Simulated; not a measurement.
# One run on EuSi (Cmcm): total moment held at 0 μB

Computed with DFT, PBE, PAW with the program's default frozen-core files, scalar-relativistic.

Command: `dft run input.yaml --threads 2 --pin off --max-ram 6144MiB --backend cpu --events-out ev --progress --plain --runs-dir out`

```yaml
crystal:
  lattice:
    - [2.3018191081, -5.5467029939, 0.0]
    - [2.3018191081, 5.5467029939, 0.0]
    - [0.0, 0.0, 3.94654927]
  atoms:
    - { symbol: Eu, position: [0.14181147, 0.85818853, 0.75] }
    - { symbol: Eu, position: [0.85818853, 0.14181147, 0.25] }
    - { symbol: Si, position: [0.43492788, 0.56507212, 0.75] }
    - { symbol: Si, position: [0.56507212, 0.43492788, 0.25] }
magnetization:
  spin_polarized: true
  initial_magnetization: 0.0
  spin_locking: { lock_magnetization: hard }
kpoints:
  mp_grid: { grid: [7, 7, 7] }
scf:
  occupations: { method: fermi_dirac, width: 0.05 }
hamiltonian:
  xc: pbe
  pseudopotentials: { kind: paw }
output:
  forces: true
  stress: true
  eigenvalues: true
```

The program prints:

```
Warning: output.stress: scf.convergence.dr2_threshold = 1e-7 eV (the SCF's general default) is looser than the 4e-10 eV advised for a printed stress (1e-10 eV for each atom of the cell: 4). What an SCF threshold leaves in a stress goes as its square root, and in the free energy as the threshold itself, and one threshold admits the most on a small cell: of the crystals measured, under no hybrid fun …
band count auto-derived: 34, from the close of a first SCF at 26 (N_el = 42.0; filled up to band 21; 26 by the electrons, moments and atoms)
Engine: dft
Pseudopotentials: kind: paw
Pseudopotential: Eu, paw, valence charge 17, recommended cutoff 420 eV (normal), Eu.paw
Pseudopotential: Si, paw, valence charge 4, recommended cutoff 420 eV (normal), Si.paw
Functional definition: PBE
  parameter kappa = 0.804
  parameter beta = 0.06672455060314922
  exchange = pbe_x(kappa = kappa, mu = beta*pi^2/3)
  correlation = pbe_c(beta = beta)
Crystal: 4 atoms, lattice volume = 100.775 Å³
Basis set: ecut = 420 eV, 1945 PW (Γ), exchange–correlation on 90×90×54 points (8 copies of the dense FFT grid, shifted against one another)
Bands: 26, of which v1, the nominal top of the filled ones, is band 21 counted from 1 (20 counted from 0)
Symmetry: 8 space group operations
Space group: Cmcm (ITA 63), of the structure as read, at distance tolerance 4.7e-5 Å
k-points: 64 of 343
Non-local potential: Eu, projectors of the file, l = 0: 3, l = 1: 2, l = 2: 2, l = 3: 3
Non-local potential: Si, projectors of the file, l = 0: 2, l = 1: 2, l = 2: 2
PAW form: soft (Blöchl's): semilocal exchange-correlation on the pseudo side does not see the compensation charge
PAW one-centre angular grid: Eu, 590 points (default); XC on 64 Gauss nodes
PAW one-centre angular grid: Si, 110 points (default); XC on 64 Gauss nodes
Initial density: superposition of atomic densities (chi_scale 0.1, normalization cell)
Initial wavefunctions: pseudopotential atomic-orbital guess
Functional: x = pbe(κ = 0.804, μ = 0.2195149727645171), c = pbe(β = 0.06672455060314922)
SCF iter   1: F=—  HF=-18793.492905 eV  |F-HF|=—  |Δ(HF+E_count)|=         —  Δρ=1.19e-2 (↑1.19e-2 ↓1.19e-2)  dr2=1.54e0  dr2_m=0.00e0  M=0.000 μB ∫|m|=0.000 μB  β_m=0.30  ethr=3.10e-3  ⟨swp⟩=6.0  Hψ=7518  notcnv=0
[...]
  E_hartree    = 1654.612955
  E_xc         = -474.724924
  E_vxc        = -511.780425  (∫ρ·V_xc dr)
  E_paw        = -13770.784445  (= ΣΔE_a)
  E_vpaw       = -405.861346  (= ΣTr[D̂ρ^β])
  E_aug_tail   = 0.000013  (compensation charges beyond the density's cutoff)
  E_ewald      = -3805.959649
  E_smearing   = -0.073751  (= −TS)
  E_closure    = 0.000000  (closes the sum)
  Σ components = -18797.823660   (vs F -18797.823660, Δ=0.00e0)
--- Forces (eV/Å), atoms counted from 1 ---
  atom   1  Eu     0.00070965     0.09026864    -0.02671709
  atom   2  Eu    -0.00070965    -0.09026864     0.02671709
  atom   3  Si     0.00035897     0.39602943    -0.00584926
  atom   4  Si    -0.00035897    -0.39602943     0.00584926
  max |Σ_I F_I| component: 0.00e0 eV/Å
--- Stress (GPa, compression-positive) ---
       -4.183441       0.001894      -0.000801
        0.000933      -2.674564       0.031736
       -0.001265       0.031709      -1.922823
  P = ⅓ Tr σ = -2.9269 GPa (-29.269 kbar)
--- Band table (eV; the first three rows and the last of 344) ---
  k-point 0 ↑: bands = ["-30.1895", "-30.1430", "-9.3105", "-9.1260", "-9.0359", "-9.0261", "-8.8759", "-8.8500", "0.5603", "5.2216", "8.2107", "8.3781", "8.6582", "9.7354", "9.8474", "9.8502", "9.9154", "9.9593", "9.9709", "9.9788", "10.0546", "10.0588", "11.4254", "11.6937", "11.6991", "11.8468", "11.8647", "11.8841", "11.9795", "12.2030", "13.2364", "13.5238", "13.8631", "13.8701"]
  k-point 1 ↑: bands = ["-30.1854", "-30.1434", "-9.2854", "-9.1160", "-9.0621", "-9.0347", "-8.9055", "-8.8932", "0.7610", "5.2160", "7.6292", "8.2323", "8.5751", "9.8269", "9.8339", "9.8512", "9.9170", "9.9341", "9.9389", "10.0535", "10.0715", "10.7856", "11.1224", "11.3216", "11.6691", "11.7983", "11.8281", "11.9122", "11.9672", "11.9833", "12.9550", "13.2852", "13.7835", "14.1395"]
  k-point 2 ↑: bands = ["-30.1748", "-30.1458", "-9.2170", "-9.1374", "-9.0910", "-9.0345", "-9.0312", "-8.9442", "1.3431", "4.6627", "7.0436", "8.3209", "8.9309", "9.6133", "9.7854", "9.8655", "9.8941", "9.9298", "9.9727", "10.0241", "10.1015", "10.3265", "10.5586", "11.3752", "11.6142", "11.7537", "11.8040", "11.9074", "11.9368", "11.9525", "12.9883", "13.1167", "13.7878", "14.5031"]
  k-point 171 ↓: bands = ["-29.9908", "-29.9684", "-9.1964", "-9.1344", "-8.9853", "-8.9338", "-8.8717", "-8.8088", "1.0575", "5.1377", "7.1460", "7.5733", "8.7740", "9.4734", "10.0483", "10.0771", "10.0904", "10.1015", "10.1491", "10.1858", "10.7712", "11.2824", "11.5283", "11.6601", "11.8231", "11.9746", "11.9954", "12.1108", "12.1431", "12.1850", "12.6359", "12.7903", "13.3646", "13.6237"]
```

Site moments (μB): Eu1 0.41, Eu2 0.41, Si3 -0.03, Si4 -0.03. Cell moment 0.00 μB.

The program warned that a lower magnetic state may exist. Without U a semilocal functional puts the f levels too near the Fermi level, which can change moments and the order of magnetic states; site and cell moments are spin moments. Spin–orbit coupling is left out although heavy atoms are present. In at least one run the program's final test of stability wasn't made or came to no verdict. With open f shells a run can end in a state that isn't the lowest. The state reached may lie above the lowest one, so it isn't offered as the ground state. None of this fixes the real material's magnetic order: only patterns that fit the cell were computed, without spin fluctuations and on one mesh and smearing, with a functional that can overstate moments.

It took 26 min on 2 threads of Arm Neoverse V1, on a shared host, peak memory 2.9 GiB.
